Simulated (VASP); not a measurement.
# What a denser k mesh costs: partial densities of the band edges

VASP 6.6.1. In each row only this setting changes. Both runs of a row used the same kind of processor and as many cores (2 or 4) on a shared host; rows can differ in both.

| Material | Functional | Atoms | k mesh, loosest | Time (s) | k mesh, tightest | Time (s) | Ratio |
|---|---|---|---|---|---|---|---|
| GaN (F-43m) | PBE | 2 | 4 × 4 × 4 | 6.4 | 9 × 9 × 9 | 36 | 5.7 |
| MgO (Fm-3m) | LDA | 2 | 4 × 4 × 4 | 8.3 | 9 × 9 × 9 | 40 | 4.9 |
| GaAs (F-43m) | PBE | 2 | 3 × 3 × 3 | 8.1 | 7 × 7 × 7 | 48 | 6.0 |
| ZnO (P6_3mc) | PBEsol | 4 | 3 × 3 × 2 | 11 | 8 × 8 × 5 | 62 | 5.8 |
| SiC (F-43m) | r2SCAN | 2 | 4 × 4 × 4 | 22 | 9 × 9 × 9 | 170 | 7.7 |
| CdTe (F-43m) | r2SCAN | 2 | 3 × 3 × 3 | 64 | 6 × 6 × 6 | 328 | 5.1 |

The tightest run takes 4.9 to 7.7 times as long as the loosest, 5.7 times in the median. These times include fixed costs, such as the start and steps that the setting doesn't touch.
